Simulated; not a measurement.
Computed with DFT PBE, scalar-relativistic, plane waves, PAW. All cells share a 420 eV cutoff and Γ-centred k meshes spaced at most 0.3 Å⁻¹ (0.19 for metals, 2π included).

All energies are static (0 K, no zero-point motion). Larger cells and other orderings weren't all tried, so the list isn't exhaustive. For metals, differences of a few meV/atom aren't resolved. No run is spin-polarised.

25 distinct structures were compared, and only named types are asked about.

Question: Which is lower for Be, the bcc or the samarium (9R) structure, and by how much?

Answer: The samarium (9R) structure, by 78 meV/atom. It takes 7.9 Å³/atom against 7.8.

Question: Which is lower for Be, the hcp or the samarium (9R) structure, and by how much?

Answer: The hcp structure, by 22 meV/atom. It takes 7.9 Å³/atom against 7.9.

Question: Which is lower for Be, the dhcp or the samarium (9R) structure, and by how much?

Answer: The samarium (9R) structure, by 10 meV/atom. It takes 7.9 Å³/atom against 7.9.

Run times: 47 of the runs behind this (PBE cell relaxation) took 3.7 s to 7.6 min of wall time each (median 15 s), on 1 to 4 threads of various Arm Neoverse and Intel Xeon processors (where recorded). Some hosts were shared with other jobs. The program was a development build.
